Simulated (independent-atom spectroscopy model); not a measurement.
**Microprobe k-ratios of NiCl₂**

Material: NiCl₂, density 3.532 g/cm³ (from a cell in the Crystallography Open Database). Simulated microprobe data: single-scattering Monte Carlo (8000 tracks, Dirac elastic cross sections, Joy-Luo stopping), k-ratios against notional pure-element standards, absorption on the way out, no fluorescence or Coster-Kronig feeding. H to Be give no line.

Input settings:

```yaml
task: "epma"
elements: ["Ni", "Cl"]
counts: [1, 2]
density: 3.532   # g/cm^3
beam_energy: 15.0   # keV
take_off_angle: 40   # deg
```

Beam 15 keV at normal incidence, take-off angle 40°.

| line | mass share (%) | k-ratio | k / mass fraction | escaping fraction | mean depth (nm) |
| --- | --- | --- | --- | --- | --- |
| Ni Kα | 45.3 | 0.434 | 0.96 | 0.98 | 320 |
| Cl Kα | 54.7 | 0.512 | 0.94 | 0.87 | 460 |

Run: 0.49 s of CPU time on 1 thread of Intel(R) Xeon(R) Processor @ 2.60GHz (shared host), peak memory 0.87 GiB. The time includes the standards where they had not yet been cached.
